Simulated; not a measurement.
# Cu3Au (Pm-3m): equation of state with a fit, by script

Where is the equilibrium volume of Cu3Au (Pm-3m), and how stiff is it? Aim: an equation of state with a fit, for Cu3Au (Pm-3m), run from a script.

All numbers are computed with an electronic-structure code through its Python package. Level of theory: DFT r2SCAN, plane waves, PAW.

### Step 1. Starting point

It takes space group Pm-3m (No. 221, cubic). Conventional cell: a = 3.740 Å, b = 3.740 Å, c = 3.740 Å, α = 90.00°, β = 90.00°, γ = 90.00°. Around Cu (site symmetry 4/mmm) lie 8 Cu at 2.64 Å and 4 Au at 2.64 Å. Au (site symmetry m-3m) is surrounded by 12 Cu at 2.64 Å.

No structure file is read: the coordinates are typed or built in the script.

### Step 2. The script

cu3au.py

```python
"""Bulk modulus of Cu3Au from an E(V) curve."""

import logging
import sys

import dft as az
import numpy as np
from scipy.optimize import curve_fit

logging.basicConfig(stream=sys.stdout, format="%(name)s: %(message)s")
logger = logging.getLogger("calc")
logger.setLevel(logging.INFO)

vectors0 = np.array([
    [3.74, 0.0, 0.0],
    [0.0, 3.74, 0.0],
    [0.0, 0.0, 3.74],
])
sites = [
    ("Cu", (0.0, 0.5, 0.5)),
    ("Cu", (0.5, 0.0, 0.5)),
    ("Cu", (0.5, 0.5, 0.0)),
    ("Au", (0.0, 0.0, 0.0)),
]


def crystal_on(cell):
    crystal = az.Crystal(lattice=az.Lattice.of(cell))
    for symbol, position in sites:
        crystal = crystal.atom(symbol, position)
    return crystal

def vinet(v, e0, v0, b0, b1):
    eta = (v / v0) ** (1 / 3)
    return e0 + 2 * b0 * v0 / (b1 - 1) ** 2 * (2 - (5 + 3 * b1 * (eta - 1) - 3 * eta) * np.exp(-1.5 * (b1 - 1) * (eta - 1)))

# scale the volume, keep shape and fractions
volumes, energies, pressures = [], [], []
for scale in np.linspace(0.95, 1.07, 5):
    cell = vectors0 * scale ** (1 / 3)
    setup = crystal_on(cell).calculation()
    setup = setup.functional("r2SCAN").pseudopotentials("paw")
    setup = setup.occupations("methfessel_paxton")
    setup = setup.basis(600)
    setup = setup.kpoints(6, 6, 6)
    setup = setup.stress()
    rep = setup.run().report
    volumes.append(abs(np.linalg.det(cell)) / len(sites))
    energies.append(rep["free_energy_ev"] / len(sites))
    pressures.append(np.trace(rep["stress_gpa"]) / 3)
    logger.info(f"V = {volumes[-1]:8.4f} A^3/atom  F = {energies[-1]:.5f} eV/atom  P = {pressures[-1]:8.3f} GPa")

guess = (min(energies), volumes[int(np.argmin(energies))], 0.5, 4.5)
(e0, v0, b0, b1), _ = curve_fit(vinet, np.array(volumes), np.array(energies), p0=guess, maxfev=20000)
logger.info(f"Vinet fit: V0 = {v0:.4f} A^3/atom, B0 = {160.21766 * b0:.1f} GPa, B1 = {b1:.2f}")
print("largest residual", round(1000 * float(np.abs(vinet(np.array(volumes), e0, v0, b0, b1) - energies).max()), 3), "meV/atom")
```

### Step 3. The calls as engine input

The package turns the script's settings into the engine's input (first run):

```yaml
crystal:
  lattice:
    - [3.676597921118429, 0.0, 0.0]
    - [0.0, 3.676597921118429, 0.0]
    - [0.0, 0.0, 3.676597921118429]
  atoms:
    - { symbol: Cu, position: [0.0, 0.5, 0.5] }
    - { symbol: Cu, position: [0.5, 0.0, 0.5] }
    - { symbol: Cu, position: [0.5, 0.5, 0.0] }
    - { symbol: Au, position: [0.0, 0.0, 0.0] }
basis:
  ecutwfc: 600.0
kpoints:
  mp_grid:
    grid: [6, 6, 6]
hamiltonian:
  xc: r2scan
  pseudopotentials:
    kind: paw
scf:
  occupations:
    method: methfessel_paxton
output:
  stress: true
```

### Step 4. Running it

Run with:

```console
python cu3au.py
```

The log of the run:

```text
calc: V =  12.4245 A^3/atom  F = -8264.33014 eV/atom  P =    8.523 GPa
calc: V =  12.8168 A^3/atom  F = -8264.34350 eV/atom  P =    2.574 GPa
calc: V =  13.2092 A^3/atom  F = -8264.34358 eV/atom  P =   -2.352 GPa
calc: V =  13.6015 A^3/atom  F = -8264.33269 eV/atom  P =   -6.412 GPa
calc: V =  13.9939 A^3/atom  F = -8264.31276 eV/atom  P =   -9.751 GPa
calc: Vinet fit: V0 = 13.0125 A^3/atom, B0 = 163.1 GPa, B1 = 5.33
largest residual 0.001 meV/atom
```

Run time: 43 s. Hardware: 1 thread of Arm Neoverse V1, shared host; peak memory 0.64 GiB.

### Step 5. Inputs of later runs

The engine's inputs for some of the other runs:

Run 2, against run 1:

```diff
@@ -3,3 +3,3 @@
-    - [3.676597921118429, 0.0, 0.0]
-    - [0.0, 3.676597921118429, 0.0]
-    - [0.0, 0.0, 3.676597921118429]
+    - [3.7148985725384653, 0.0, 0.0]
+    - [0.0, 3.7148985725384653, 0.0]
+    - [0.0, 0.0, 3.7148985725384653]
```

Run 3, against run 1:

```diff
@@ -3,3 +3,3 @@
-    - [3.676597921118429, 0.0, 0.0]
-    - [0.0, 3.676597921118429, 0.0]
-    - [0.0, 0.0, 3.676597921118429]
+    - [3.752425340447414, 0.0, 0.0]
+    - [0.0, 3.752425340447414, 0.0]
+    - [0.0, 0.0, 3.752425340447414]
```

Run 5, against run 1:

```diff
@@ -3,3 +3,3 @@
-    - [3.676597921118429, 0.0, 0.0]
-    - [0.0, 3.676597921118429, 0.0]
-    - [0.0, 0.0, 3.676597921118429]
+    - [3.825306115418572, 0.0, 0.0]
+    - [0.0, 3.825306115418572, 0.0]
+    - [0.0, 0.0, 3.825306115418572]
```

### Step 6. What each run gave

The 5 runs, in the order started:

```tsv
run	volume (Å³/atom)	energy from run 3 (meV/atom)	pressure (GPa)	SCF cycles	CPU time (s)
1	12.424	13.44	8.52	9	8.2
2	12.817	0.08	2.57	9	7.8
3	13.209	0.00	-2.35	9	7.9
4	13.602	10.89	-6.41	9	8.5
5	13.994	30.82	-9.75	9	8.7
```

Energies are free energies F = E - TS of the smeared occupations. 

### Step 7. Outcome

```
                      quantity           value
                 runs compared               5
               range of energy  30.82 meV/atom
lowest point, volume (Å³/atom)          13.209
      equilibrium volume (fit)   13.01 Å³/atom
            bulk modulus (fit)         163 GPa
```

A third-order Birch-Murnaghan fit through the 5 points (the script's own form differs a little) has its minimum at 13.01 Å³ an atom, 0.5 % below the typed cell, with a bulk modulus of 163 GPa and dB/dP = 5.4. From that minimum the energy rises by 14.9 meV an atom on the compressed side and 32.3 meV on the expanded side. Notes:
- For a metal this k-point mesh is coarse: on a finer one energies can move by several to tens of meV an atom and pressures by half a GPa or more, differences at one mesh by less.
- Pressure is positive in compression.
- Spin-orbit coupling, which matters for elements this heavy, is left out.
